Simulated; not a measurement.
Method: DFT PBE, scalar-relativistic, plane waves, PAW. Cutoff 420 eV, Γ-centred meshes of about 0.25 Å⁻¹ or finer for metals and 0.3 Å⁻¹ for insulators (2π included), Gaussian smearing. No spin polarisation.

These are static total energies at zero pressure.

Two forms of YbSi₂Os₂ were relaxed alike.

A.

```
Yb Si Os
1.0
    -2.07794    2.07794    4.88502
     2.07794   -2.07794    4.88502
     2.07794    2.07794   -4.88502
Yb Si Os
1 2 2
Cartesian
  0.0000 0.0000 0.0000
  0.0000 0.0000 6.1307
  0.0000 0.0000 3.6393
  2.0779 0.0000 2.4425
  0.0000 2.0779 2.4425
```

B.

```
Yb Si Os
1.0
     3.99321    0.00000    0.00000
    -1.99660    3.45822    0.00000
     0.00000    0.00000    6.68401
Yb Si Os
1 2 2
Direct
  0.00000 0.00000 0.00000
  0.33333 0.66667 0.28358
  0.66667 0.33333 0.71642
  0.33333 0.66667 0.64654
  0.66667 0.33333 0.35346
```

Question: Which is lower in energy, and by how much?

Answer: A is lower, by 0.33 eV/atom. A has space group I4/mmm (No. 139), 16.9 Å³/atom and no gap on its mesh; B has space group P-3m1 (No. 164), 18.5 Å³/atom and no gap. Counting Si atoms around Os and Yb (those within 1.25 times the shortest such distance or 1.15 times the sum of covalent radii, 1.27 where that leaves under three; a plus sign parts nearer from farther groups), A has Yb 8+2, Os 4 and B has Yb 6, Os 4. A holds Si–Si pairs (shortest 2.49 Å); in B the shortest Si–Si distance is 3.70 Å. The denser one is the lower, and pressure would at first widen the difference. Both come from trial cells of a structure search. A has the structure into which a cell as deposited in COD relaxes.

Spin–orbit coupling, which can matter for Os, is left out. The 4f shell of Yb is treated without a Hubbard U. Trial moments fell under 0.15 μB along the way in I4/mmm and P-3m1; another start might hold them. With atoms moved at random, A came back. B had no clear such test and can be a saddle point.

Wall time of the runs, where recorded: PBE single point (2 runs, 5 atoms), 14 to 26 s each on one thread; PBE cell relaxation (4 runs, 5 atoms), 32 to 42 s each on one thread; PBE phonon run, 1.7 min on 3 threads. They ran on Intel Xeon 6975P-C (Granite Rapids). Launch command of the longest: `dft run input.yaml --threads 3 --pin off --max-ram 7680MiB --backend cpu --events-out ev --progress --plain --runs-dir out`. Each time covers all that its run computed. The hosts were shared, and the program was a development build.
